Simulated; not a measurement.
AlGaN2 (P-4m2) from a database of computed structures, relaxed with r2SCAN: it is tetragonal, P-4m2 (No. 115); a = 3.138 Å, c = 4.423 Å in the conventional setting, 10.89 Å³ an atom. Al is surrounded by 4 N at 1.89 Å; Ga is surrounded by 4 N at 1.95 Å; N is surrounded by 2 Al at 1.89 Å and 2 Ga at 1.95 Å. The primitive cell holds 4 atoms in 43.56 Å³. Spin-unpolarised throughout; all numbers are computed.

Computed values: PBE gives a gap of 2.85 eV and PBE0 (25 % exact exchange) 4.87 eV; one over PBE's mean ε∞ is 0.194. HSE06 (6×6×4) gives a least gap of 4.16 eV, direct.

Q: What is the density?

A: The cell holds 1 Al, 1 Ga, 2 N: M = 1×26.982 + 1×69.723 + 2×14.007 = 124.72 u in V = 43.56 Å³. ρ = 1.66054 × M/V = 1.66054 × 124.72/43.56 = 4.754 g/cm³, for the static r2SCAN lattice.

Q: Taking the gap as linear in the share of unscreened exchange, estimate the gap of the hybrid whose share is 1/ε∞.

A: The slope is (4.87 − 2.85)/0.25 = 8.08 eV per unit share, so E_g ≈ 2.85 + 8.08 × 0.194 = 4.42 eV. The run with that share gives 4.41 eV (6×6×4 mesh), -0.01 eV from the straight line.

Q: At what wavelength does absorption set in by HSE06, excitons left aside?

A: λ = 1239.84 eV nm/E: 298 nm for the least gap. That lies in the ultraviolet, so by this gap the crystal is transparent to visible light.

The meshes of the hybrids are coarse, so their gaps aren't converged to the digits shown.

Time and hardware: 8 timed runs behind this (inputs of 4 atoms) needed 2.4 to 57 s of wall time each (median 22 s), on 2 threads of Arm Neoverse V2. Among them: PBE band structure, 3.8 s; PBE relaxation, 14 s; r2SCAN relaxation, 19 s; PBE0 single point, 42 s; HSE06 single point, 43 s. Each time covers all that its run computed. The hosts were shared, so the times are rough. The program was a development build.
